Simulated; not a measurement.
All-electron card of CuPd

```
Cu Pd
1.0
     2.98800    0.00000    0.00000
     0.00000    2.98800    0.00000
     0.00000    0.00000    2.98800
Cu Pd
1 1
Direct
  0.00000 0.00000 0.00000
  0.50000 0.50000 0.50000
```

Atom numbers follow the list: Cu1, Pd2.

The cell is COD entry 9008813, as deposited and not checked against the literature; nothing was relaxed.

Spin polarisation is left out, and whether a magnetic state lies lower isn't shown here.

All numbers are computed: DFT, PBE, all-electron LAPW, scalar-relativistic; DFT, PBE, PAW with the program's default frozen-core files, scalar-relativistic.

For LAPW: a Γ-centred 14×14×14 k mesh, Fermi–Dirac smearing of 0.05 eV, basis error target 0.25 meV/atom, no spin polarisation. PAW takes a cutoff of 420 eV at this cell. The runs share mesh, smearing and spin set-up. Values come from LAPW unless marked.

* Density of states at the Fermi level (0.2 eV bin): 0.99 states/eV per cell
* Pressure at this cell: 4.34 GPa
* Volume per atom: 90.0 bohr³

Problem. Predict this quantity. Bader charges (from the PAW run).

Solution. Cu1 +0.24, Pd2 -0.24 e.

Problem. Predict this quantity. Löwdin charges (with 0.39 e of the cell spilling out of the atomic basis, so their sizes and signs hang on that basis).

Solution. Cu1 -0.06, Pd2 0.45 e.

Problem. Give the computed value. Band gap.

Solution. none: with an odd electron count and no spin polarisation the bands can't all be full, a metal in this set-up (spin order or a larger cell could open a gap).

Time and hardware: of two timed runs behind this (inputs of 2 atoms), the shorter needed 16 s of wall time and the longer 60 s, on one thread (processor not recorded). The program was a development build.
